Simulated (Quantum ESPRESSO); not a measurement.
## BW in Quantum ESPRESSO: the effect of Hubbard term

BW:

```
W B
1.0
     1.58091   -4.24112    0.00000
     1.58091    4.24112    0.00000
     0.00000    0.00000    3.09513
W B
2 2
Direct
  0.14461 0.85539 0.25000
  0.85539 0.14461 0.75000
  0.43898 0.56102 0.25000
  0.56102 0.43898 0.75000
```

The cell comes from a database or a generator and needn't be the stable form of this composition.

Alike in all runs:

* Program: Quantum ESPRESSO 7.5
* Task: single point
* Functional: PBEsol
* Potentials or basis: GBRV 1.5 PBEsol
* Cutoff: 762 eV
* Density cutoff: 6095 eV
* k mesh: 9 × 9 × 9
* Occupations: fermi-dirac, width 0.05 eV
* Spin: no spin polarisation
* Hubbard projectors: atomic
* Mixing beta: 0.3
* Most SCF iterations: 120
* SCF threshold: 8e-10 Ry

```tsv
Hubbard term	pressure (GPa)	largest force (eV/Å)
none	-3.4	0.04
W d U = 1 eV	-5.9	0.09
W d U = 2 eV	-8.4	0.14
W d U = 3 eV	?	?
W d U = 4 eV	-13.3	0.24
W d U = 5 eV	-15.8	0.29
W d U = 6 eV	-18.2	0.35
W d U = 8 eV	-22.9	0.46
```

What does the run with Hubbard term W d U = 3 eV give?

Pressure -10.9 GPa; largest force 0.19 eV/Å.

Worked out: A straight line through the other rows of the pressure, of slope -2.44 GPa per eV, gives -10.8 GPa, against the run's -10.9. A straight line through the other rows of the largest force, of slope 0.0522 eV/Å per eV, gives 0.19 eV/Å, against the run's 0.19.

Caveats: U without spin polarisation on a metal has little footing (some runs); the U is typed as a test and isn't derived for this compound (some runs).

Wall time of the runs with 4 atoms in the input: PBEsol single point, 64 s; PBEsol+U single point (7 runs), 81 to 95 s each. They ran on 2 MPI ranks of Arm Neoverse V2. Launch command of the longest: `OMP_NUM_THREADS=1 mpirun -n 2 pw.x -nk 2 -in pw.in > pw.out`. The times give a sense of scale, and aren't a controlled comparison. The hosts were shared with other jobs.
